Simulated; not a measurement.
This Hf₃N₂ structure is the end of a relaxation. The cell was found from a structure generator's guess, not taken from experiment.

Method: DFT PBE, scalar-relativistic, plane waves, PAW. Cutoff 420 eV, Γ-centred mesh, Gaussian smearing, no spin polarisation.

```yaml
crystal:
  lattice:
    - [4.12549, 0.00000, 0.00000]
    - [0.00000, 4.12549, 0.00000]
    - [0.00000, 0.00000, 5.71451]
  atoms:
    - { symbol: Hf, position: [0.50000, 0.50000, 0.73355] }
    - { symbol: Hf, position: [0.50000, 0.50000, 0.26645] }
    - { symbol: Hf, position: [0.00000, 0.00000, 0.50000] }
    - { symbol: N, position: [0.00000, 0.50000, 0.50000] }
    - { symbol: N, position: [0.50000, 0.00000, 0.50000] }
```

The zero of energy is the elements' standard structures at the same level (N₂ as a molecule); no fitted shifts are applied.

(1) Find its symmetry and describe it.

(2) What is its formation energy per atom?

(3) Is it a metal?

## Answers

(1) P4/mmm (No. 123). Conventional cell: a = 4.125 Å, c = 5.715 Å. Around Hf on a site of symmetry 4mm lie 4 N at 2.46 Å, 1 Hf at 2.67 Å, 1 Hf at 3.05 Å and 4 Hf at 3.21 Å; Hf on a site of symmetry 4/mmm is surrounded by 4 N at 2.06 Å and 8 Hf at 3.21 Å; N has 2 Hf at 2.06 Å and 4 Hf at 2.46 Å.

(2) −0.28 eV/atom.

(3) Yes, bands cross the Fermi level on the 10×10×8 mesh.

The last run used a 10×10×8 mesh (in the run's order of axes) for its 5-atom cell and Gaussian smearing of 0.10 eV. These runs have no spin–orbit coupling, which can matter for Hf. A structure relaxed within its symmetry needn't be a true minimum. Another cell of Hf3N2 relaxed alike, in R-3m (a Materials Project cell), lies 1.13 eV/atom lower, so this cell isn't the stable form at this level.

Wall time of the runs with 5 atoms in the input, where recorded: PBE single point, 12 s; PBE cell relaxation (4 runs), 67 s to 5.5 min each. They ran on one thread of Intel Xeon Platinum 8259CL (Skylake/Cascade Lake). Launch command: `dft run input.yaml --threads 1 --pin off --max-ram 2560MiB --backend cpu --events-out ev --progress --plain --runs-dir out`. The times give a sense of scale, and aren't a controlled comparison. The hosts were shared, so the times are rough. The program was a development build.
